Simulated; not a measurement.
## NbAgO3, one structure, two calculations

Cell: a computed structure from the Materials Project (it need not be an observed phase), atoms as given.

Space group Cmcm (No. 63); a = 7.9390, b = 7.9951, c = 8.0123 Å.

| site | Wyckoff | site symmetry | x | y | z |
| --- | --- | --- | --- | --- | --- |
| Nb | 8d | -1 | 0.2500 | 0.7500 | 0.0000 |
| Ag5 | 4c | m2m | 0.5000 | 0.4956 | 0.7500 |
| Ag7 | 4c | m2m | 0.5000 | 0.9965 | 0.7500 |
| O9 | 8e | 2.. | 0.7061 | 0.0000 | 0.0000 |
| O13 | 8f | m.. | 0.5000 | 0.7081 | 0.9693 |
| O17 | 8g | ..m | 0.7191 | 0.2581 | 0.7500 |

One atom of each set is listed; the run and its k-mesh use a cell of 20 atoms with edges of 5.63, 5.63, 8.01 Å.

First run. Method: Kohn–Sham DFT, PBE, plane waves and PAW, scalar-relativistic, 420 eV cutoff, Γ-centred 4×4×3 k-points, Fermi–Dirac smearing 0.02 eV.

```tsv
site	V_zz (10²¹ V/m²)	η
Nb	-1.06	0.54
Ag5	5.15	0.54
Ag7	3.89	0.16
O9	0.72	0.87
O13	-1.13	0.15
O17	-0.67	0.91
```

Second run. The same atoms and settings, except that the functional is r2SCAN and the cutoff is 500 eV.

(1) Given the first result, estimate the second.

## Answers

(1) 

```csv
site,V_zz,η,change of V_zz
Nb,-1.05,0.55,+0.01
Ag5,5.94,0.53,+0.79
Ag7,4.55,0.21,+0.66
O9,1.14,0.47,+0.42
O13,-1.29,0.65,-0.16
O17,1.05,0.62,–
```

The largest change of V_zz along a kept axis is on Ag5, from 5.15 to 5.94. In per cent, |V_zz| changes by -1 on Nb, +15 to +17 on Ag, +14 to +59 on O (all sites that start above 0.5, bar those whose gradient vanishes or changes sign or whose main axis turns by over 40°). Where |V_zz| stays above 0.1 and the axes keep their order, η moves most on O13, from 0.15 to 0.65. On O17 the largest principal value lies along another axis in the second run, so the two V_zz can't be compared directly.

For the first run: At this cell the principal stresses reach 5 GPa in size with PBE, which can matter for small gradients. Without spin–orbit coupling (the program notes it for Ag and Nb) the gradients can shift by some per cent, and by up to a factor of two, as the program warns.
For the second run: At this cell the r2SCAN pressure is -10 GPa, so with r2SCAN the cell would shrink if it were relaxed. The entry's cell may itself be off. Without spin–orbit coupling (the program notes it for Ag and Nb) the gradients can shift by some per cent, and by up to a factor of two, as the program warns.

Time and hardware: of two timed runs behind this (inputs of 20 atoms), the shorter took 32 s of wall time and the longer 64 s, on one thread of Intel Xeon Platinum 8375C (Ice Lake). Launch command: `dft run input.yaml --threads 1 --pin off --max-ram 2560MiB --backend cpu --events-out ev --progress --plain --runs-dir out`. The hosts were shared with other jobs. The program was a development build.
